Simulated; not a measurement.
Level of theory: DFT, PBE, scalar-relativistic, collinear spin; plane waves to 420 eV with PAW datasets, 10×10×10 k-mesh, Gaussian smearing of 0.05 eV. The datasets are the program's generated set soft_2.

The calculation on XRhGe3, where X is one element, gave:

```
Space group                                           : I4mm (No. 107)
Conventional cell                                     : a = 4.437 Å, b = 4.437 Å, c = 10.139 Å, α = 90.00°, β = 90.00°, γ = 90.00°
Volume                                                : 19.96 Å³/atom
Band gap                                              : zero (metallic)
Density of states at the Fermi level                  : about 0.5 states/(eV·atom)
Magnetic state                                        : ferromagnetic
Site spin moments                                     : X 6.70 μB
Spin moment of the cell                               : 6.76 μB
Bader charges                                         : X 1.34; Ge -0.06, -0.34; Rh -0.87 e
f electrons (orthogonalised atomic orbitals)          : X 6.79
Formation energy from the elements (0 K, uncorrected) : -0.65 eV/atom
Bulk modulus (Birch–Murnaghan)                        : 87 GPa
Pressure derivative B0′                               : 4.8
```

Sites: X on 2a, Ge on 4b, Ge on 2a, Rh on 2a.

Question: Which element is X?
A. Eu
B. Pm
C. Sm
D. Tb

Answer: A. X is Eu, so the compound is EuRhGe3.

The chain of runs began from a structure of the Materials Project database, expanded in volume; all values here are this work's own. Such entries can be computed or ordered models and not known phases.

Without a U the 4f levels of Eu lie too near the Fermi level, so their share of the states there, and what hangs on it, is overstated. For elements this heavy, spin–orbit coupling would shift levels and gaps; it isn't included here. The run wasn't fully tested for a lower electronic state. Site moments are of spin, integrated over atomic spheres.

Run times: 6 of the runs behind this (inputs of 5 atoms) needed 2.1 to 3.4 min of wall time each (median 2.3 min), on 4 threads of Arm Neoverse V2. Launch command: `dft run input.yaml --threads 4 --pin off --max-ram 7168MiB --backend cpu --events-out ev --progress --plain --runs-dir out`. The hosts were shared, and the program was a development build.
